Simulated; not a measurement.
Crystal: VAu4.

```xyz
5
Lattice="-3.2455 3.2455 2.0150 3.2455 -3.2455 2.0150 3.2455 3.2455 -2.0150" Properties=species:S:1:pos:R:3 pbc="T T T"
Au    3.9168    1.3290    0.0000
Au   -0.6713    1.9165    2.0150
Au    1.9165    0.6713    2.0150
Au    1.3290    2.5742    0.0000
V     0.0000    0.0000    0.0000
```

The cell is a database's computed one.

Base run:

- Program: an electronic-structure code
- Functional: PBEsol
- Potentials or basis: built-in PAW
- Cutoff: 420 eV (not typed: the program's choice for these potentials)
- k mesh: 6 × 6 × 6
- Occupations: fermi-dirac, width 0.05 eV
- Spin: no spin polarisation

Its results: band gap on the k mesh none (metal or under the smearing width); pressure -8.1 GPa; largest force 0.215 eV/Å.

Q: The run is repeated on the same cell with these changes: spin from no spin polarisation to collinear spin, ferromagnetic start. What comes out?

A: Band gap on the k mesh none (metal or under the smearing width); pressure -6.5 GPa; net moment 1.81 μB per cell; site moments Au -0.00; V +1.73 μB; largest force 0.088 eV/Å.

Caveats: the PAW data sets come from PBE, with cores solved anew for the run's functional, which leaves a small shift of forces and pressure.

Time and hardware: of two timed runs behind this (PBEsol single point; inputs of 5 atoms), the shorter took 4.5 s of wall time and the longer 15 s, on 2 threads of Arm Neoverse V1. The hosts were shared, so the times are rough. The program was a development build.
